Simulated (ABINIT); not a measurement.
# MgTe (Fm-3m) in ABINIT: reference runs

Aim: a first look at MgTe with PBE, on the cell as given and on a disturbed one.

Everything below comes from runs of ABINIT 10.8.3 (patched build). Logs are shortened: lines on timing, memory, paths and dates and some standing lists are left out, and cuts for length are marked. The log counts tension as positive stress, the text compression.

## 1. The structure

It takes space group Fm-3m (No. 225, cubic). Conventional cell: a = 5.945 Å, b = 5.945 Å, c = 5.945 Å, α = 90.00°, β = 90.00°, γ = 90.00°. Te (site symmetry m-3m) is surrounded by 6 Mg at 2.97 Å. Mg (site symmetry m-3m) is surrounded by 6 Te at 2.97 Å.

The cell comes from a database or a generator and needn't be the stable form of this composition.

## 2. Single point, PBE

The input, run.abi:

```
pp_dirpath "./"
pseudos "Te.GGA_PBE-JTH.xml, Mg.GGA_PBE-JTH.xml"

structure "poscar:POSCAR"
natom 2

ecut 19.0
pawecutdg 38.0

kptopt 1
ngkpt 8 8 8
nshiftk 1
shiftk 0.0 0.0 0.0

ixc 11

nband 12
occopt 3
tsmear 0.05 eV

nstep 100
tolvrs 1.0e-9

iomode 3
prtwf 0
prteig 0
prtebands 0
enunit 2
prtden 1
prtvha 1
prtvclmb 1
prtpot 1
```

The input, POSCAR:

```
MgTe
1.0
    0.0000000000      2.9723952200      2.9723952200
    2.9723952200      0.0000000000      2.9723952200
    2.9723952200      2.9723952200      0.0000000000
Te Mg
1 1
Direct
    0.5000000000      0.5000000000      0.5000000000  Te
    0.0000000000      0.0000000000      0.0000000000  Mg
```

Potentials or basis: JTH PAW PBE v2.0.

Started as:

```
$ abinit run.abi > log 2>&1
```

run.abo:

```text
.Version 10.8.3 of ABINIT
 Symmetries : space group Fm -3 m (#225); Bravais cF (face-center cubic)
================================================================================
 Values of the parameters that define the memory need of the present run
     intxc =       0    ionmov =       0      iscf =      17    lmnmax =       8
     lnmax =       4     mgfft =      32  mpssoang =       2    mqgrid =    3001
     natom =       2  nloc_mem =       2    nspden =       1   nspinor =       1
    nsppol =       1      nsym =      48    n1xccc =       1    ntypat =       2
    occopt =       3   xclevel =       2
       mpw =        1424          nfft =       32768          nkpt =          29
 PAW method is used; the additional fine FFT grid is defined by:
   mgfftf=        48    nfftf =    110592
================================================================================
================================================================================

--------------------------------------------------------------------------------
------------- Echo of variables that govern the present computation ------------
--------------------------------------------------------------------------------
 -outvars: echo values of preprocessed input variables --------
            acell      1.0000000000E+00  1.0000000000E+00  1.0000000000E+00 Bohr
              amu      1.27600000E+02  2.43050000E+01
             ecut      1.90000000E+01 Hartree
           enunit           2
              ixc          11
         kptrlatt        8    0    0      0    8    0      0    0    8
          kptrlen      6.35492466E+01
            natom           2
            nband          12
            ngfft          32      32      32
          ngfftdg          48      48      48
             nkpt          29
            nstep         100
             nsym          48
           ntypat           2
           occopt           3
        pawecutdg      3.80000000E+01 Hartree
         pawxcdev           0
        prtebands           0
           prteig           0
           prtpot           1
         prtvclmb           1
           prtvha           1
            prtwf           0
            rprim      0.0000000000E+00  5.6170129038E+00  5.6170129038E+00
                       5.6170129038E+00  0.0000000000E+00  5.6170129038E+00
                       5.6170129038E+00  5.6170129038E+00  0.0000000000E+00
          spgroup         225
           tolvrs      1.00000000E-09
           tsmear      1.83746611E-03 Hartree
            typat      1  2
           useylm           1
           xangst      2.9723952200E+00  2.9723952200E+00  2.9723952200E+00
                       0.0000000000E+00  0.0000000000E+00  0.0000000000E+00
            xcart      5.6170129038E+00  5.6170129038E+00  5.6170129038E+00
                       0.0000000000E+00  0.0000000000E+00  0.0000000000E+00
             xred      5.0000000000E-01  5.0000000000E-01  5.0000000000E-01
                       0.0000000000E+00  0.0000000000E+00  0.0000000000E+00
            znucl       52.00000   12.00000
[... 137 lines left out ...]
    2     -0.00000000000000    -0.00000000000000    -0.00000000000000
 frms,max,avg= 0.0000000E+00 0.0000000E+00   0.000E+00  0.000E+00  0.000E+00 h/b

 cartesian forces (eV/Angstrom) at end:
    1     -0.00000000000000    -0.00000000000000    -0.00000000000000
    2     -0.00000000000000    -0.00000000000000    -0.00000000000000
 frms,max,avg= 0.0000000E+00 0.0000000E+00   0.000E+00  0.000E+00  0.000E+00 e/A
 length scales=  1.000000000000  1.000000000000  1.000000000000 bohr
              =  0.529177210544  0.529177210544  0.529177210544 angstroms
 Fermi (or HOMO) energy (hartree) =  -0.10491   Average Vxc (hartree)=  -0.33227
 Eigenvalues (hartree) for nkpt=  29  k points:
 kpt#   1, nband= 12, wtk=  0.00195, kpt=  0.0000  0.0000  0.0000 (reduced coord)
  -2.90977   -1.68792   -1.68792   -1.68792   -0.53372   -0.11374   -0.11374   -0.11374
  -0.03329    0.10875    0.10875    0.10875
      occupation numbers for kpt#   1
   2.00000    2.00000    2.00000    2.00000    2.00000    1.98376    1.98376    1.98376
   0.00000    0.00000    0.00000    0.00000
 prteigrs : prtvol=0 or 1, do not print more k-points.

 Fermi (or HOMO) energy (eV) =  -2.85462   Average Vxc (eV)=  -9.04156
 Eigenvalues (   eV  ) for nkpt=  29  k points:
 kpt#   1, nband= 12, wtk=  0.00195, kpt=  0.0000  0.0000  0.0000 (reduced coord)
 -79.17901  -45.93061  -45.93061  -45.93061  -14.52321   -3.09489   -3.09489   -3.09489
  -0.90583    2.95915    2.95915    2.95915
 prteigrs : prtvol=0 or 1, do not print more k-points.

--- !EnergyTerms
iteration_state     : {dtset: 1, }
comment             : Components of total free energy in Hartree
kinetic             :  5.94346904318263E+00
hartree             :  1.75734833491238E+01
xc                  : -5.29051068639528E+00
Ewald energy        : -3.35725233850090E+01
psp_core            :  5.49659907056555E+00
local_psp           : -5.16031901252977E+01
PAW spherical_terms : -1.05029993036023E+01
internal            : -7.19556720374322E+01
'-kT*entropy'       : -8.03012718029073E-06
total_energy        : -7.19556800675594E+01
total_energy_eV     : -1.95801380291060E+03
...

--- !EnergyTermsDC
iteration_state     : {dtset: 1, }
comment             : '"Double-counting" decomposition of free energy'
band_energy         : -1.81078218564428E+01
Ewald energy        : -3.35725233850090E+01
psp_core            :  5.49659907056555E+00
xc_dc               : -1.82652110214702E+01
PAW spherical_terms : -7.50671163836045E+00
internal            : -7.19556688307168E+01
'-kT*entropy'       : -8.03012718029073E-06
total_energy_dc     : -7.19556768608440E+01
total_energy_dc_eV  : -1.95801371565142E+03
...

--- !EnergyTermsWithPAWCore
iteration_state     : {dtset: 1, }
comment             : 'Components of total free energy, including PAW core contributions'
Total energy        : -6.99499085571799E+03
Total energy DC     : -6.99499085251128E+03
Total energy (eV)   : -1.90343397962047E+05
Total energy DC (eV): -1.90343397874788E+05
...

 Cartesian components of stress tensor (hartree/bohr^3)
  sigma(1 1)= -1.99894213E-05  sigma(3 2)=  0.00000000E+00
  sigma(2 2)= -1.99894213E-05  sigma(3 1)=  0.00000000E+00
  sigma(3 3)= -1.99894213E-05  sigma(2 1)=  0.00000000E+00

-Cartesian components of stress tensor (GPa)         [Pressure=  5.8811E-01 GPa]
- sigma(1 1)= -5.88109080E-01  sigma(3 2)=  0.00000000E+00
- sigma(2 2)= -5.88109080E-01  sigma(3 1)=  0.00000000E+00
- sigma(3 3)= -5.88109080E-01  sigma(2 1)=  0.00000000E+00

== END DATASET(S) ==============================================================
================================================================================

 -outvars: echo values of variables after computation  --------
            acell      1.0000000000E+00  1.0000000000E+00  1.0000000000E+00 Bohr
           etotal     -7.1955676861E+01
            fcart     -0.0000000000E+00 -0.0000000000E+00 -0.0000000000E+00
                      -0.0000000000E+00 -0.0000000000E+00 -0.0000000000E+00
            rprim      0.0000000000E+00  5.6170129038E+00  5.6170129038E+00
                       5.6170129038E+00  0.0000000000E+00  5.6170129038E+00
                       5.6170129038E+00  5.6170129038E+00  0.0000000000E+00
           strten     -1.9989421336E-05 -1.9989421336E-05 -1.9989421336E-05
                       0.0000000000E+00  0.0000000000E+00  0.0000000000E+00
           xangst      2.9723952200E+00  2.9723952200E+00  2.9723952200E+00
                       0.0000000000E+00  0.0000000000E+00  0.0000000000E+00
             xred      5.0000000000E-01  5.0000000000E-01  5.0000000000E-01
                       0.0000000000E+00  0.0000000000E+00  0.0000000000E+00
 Calculation completed.
```

It took 13 s on 1 thread of Arm Neoverse V2, shared host; peak memory 0.11 GiB.

Results:

| Property | Result |
| --- | --- |
| Free energy | -1958.0137 eV |
| Pressure | 0.6 GPa |
| Band gap on the k mesh | 0.41 eV, indirect (least direct gap 2.19 eV) |
| Valence electrons inside the program's atomic spheres | Te 3.22; Mg 8.17 |

Caveat: spin-orbit coupling is left out, which moves the levels of the heavy elements. A k mesh can miss the band edges.

## 3. Single point, PBE (atoms moved at random, drawn with an rms of 0.05 Å)

The input, run.abi:

```
# Pseudopotentials
pp_dirpath "./"
pseudos "Te.GGA_PBE-JTH.xml, Mg.GGA_PBE-JTH.xml"

# Structure
acell 3*1.0
rprim
     0.0000000000     5.6170128999     5.6170128999
     5.6170128999     0.0000000000     5.6170128999
     5.6170128999     5.6170128999     0.0000000000
ntypat 2
znucl 52 12
natom 2
typat 1 2
xred
     0.5017750000     0.5035410000     0.5014250000
    -0.0022380000    -0.0058000000     0.0166140000
chkprim 0
chksymtnons 0
tolsym 1.0e-6

# Plane-wave basis
ecut 19.0
pawecutdg 38.0

# k points
kptopt 1
ngkpt 8 8 8
nshiftk 1
shiftk 0.0 0.0 0.0

# Exchange and correlation
ixc 11

# Bands and occupations
nband 12
occopt 3
tsmear 0.00183747

# SCF cycle
nstep 100
tolvrs 1.0e-9

# Output
iomode 3
prtwf 0
prtden 0
prteig 0
prtebands 0
```

Potentials or basis: JTH PAW PBE v2.0.

Started as:

```
$ abinit run.abi > log 2>&1
```

It took 94 s on 1 thread of Arm Neoverse V2, shared host; peak memory 0.2 GiB.

Results (log left out):

```yaml
Free_energy: -1958.0120 eV
Pressure: 0.7 GPa
Largest_force: 0.089 eV/Å
Band_gap_on_the_k_mesh: 0.41 eV, indirect (least direct gap 2.19 eV)
Valence_electrons_inside_the_program's_atomic_spheres: Te 3.21; Mg 8.17
```

Forces in eV/Å, atoms in the order of the input:
```
Te   0.031  0.056 -0.062
Mg  -0.031 -0.056  0.062
```

Levels at points of the mesh, in eV from the valence-band top:
```csv
k point,band 4,band 5,band 6,band 7,band 8,band 9,band 10,band 11,band 12
"(0.00, 0.00, 0.00)",-42.83,-11.43,0.00,0.00,0.00,2.19,6.05,6.05,6.05
"(0.50, 0.00, 0.00)",-42.83,-10.29,-4.85,-0.52,-0.51,3.17,4.46,4.46,6.27
"(0.00, 0.50, 0.00)",-42.83,-10.29,-4.85,-0.52,-0.51,3.17,4.45,4.46,6.27
"(0.50, 0.50, 0.00)",-42.83,-9.96,-4.09,-1.81,-1.81,0.41,3.08,10.25,10.26
"(0.00, 0.00, 0.50)",-42.83,-10.29,-4.85,-0.52,-0.51,3.17,4.45,4.45,6.27
"(0.50, 0.00, 0.50)",-42.83,-9.96,-4.09,-1.82,-1.81,0.41,3.08,10.25,10.26
"(0.00, 0.50, 0.50)",-42.83,-9.96,-4.09,-1.82,-1.81,0.41,3.07,10.25,10.26
"(0.50, 0.50, 0.50)",-42.83,-10.29,-4.85,-0.52,-0.51,3.17,4.46,4.46,6.27
```

Caveat: spin-orbit coupling is left out, which moves the levels of the heavy elements.
